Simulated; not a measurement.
## Rb₂P₃: reading a single point

```yaml
crystal:
  lattice:
    - [-4.87969, 0.00000, 4.56031]
    - [4.87969, 0.00000, 4.56031]
    - [0.00000, 7.40431, 4.56031]
  atoms:
    - { symbol: Rb, position: [0.71800, 0.28200, 0.00000] }
    - { symbol: Rb, position: [0.28200, 0.71800, 0.00000] }
    - { symbol: Rb, position: [0.75000, 0.25000, 0.50000] }
    - { symbol: Rb, position: [0.25000, 0.75000, 0.50000] }
    - { symbol: P, position: [0.13330, 0.13330, 0.14700] }
    - { symbol: P, position: [0.28030, 0.28030, 0.85300] }
    - { symbol: P, position: [0.86670, 0.86670, 0.85300] }
    - { symbol: P, position: [0.71970, 0.71970, 0.14700] }
    - { symbol: P, position: [0.85190, 0.85190, 0.29620] }
    - { symbol: P, position: [0.14810, 0.14810, 0.70380] }
```

The numbers come from plane-wave PAW DFT: r2SCAN, no spin polarisation, 500 eV, 4×4×4 Γ-centred k points, methfessel-paxton occupations (width 0.0284 eV). Nothing was relaxed.

(1) Is it stable against the elements?

(2) Is the cell too large or too small?

(3) How is the charge shared?

(4) Which atom feels the largest force, and which way?

(5) What is the band gap?

Origin: a database entry at a rescaled volume.

Answers

(1) -0.57 eV an atom against the elements' usual phases (free molecules for gases, crystals otherwise, with no correction for O₂ or N₂), so it is bound against them; other compounds may still compete. Relaxing would lower it.

(2) The pressure is -1.0 GPa (compression positive), so with the atoms held at these fractions the cell would first shrink.

(3) Bader charges in e: Rb +0.79, P -0.53. In the mean Rb gives up most and P takes most.

(4) The largest is on P9 (and as large on other atoms): 0.33 eV/Å, components (0.00, -0.33, 0.00). It makes 60° with the line to a nearest neighbour, P8 at 2.19 Å.

(5) The gap is 0.96 eV, direct at the points sampled. A semilocal functional usually gives too small a gap.

Cost: the run behind this (10 atoms in its input) needed 2.2 min of wall time on one thread (processor not recorded). The program was a development build.
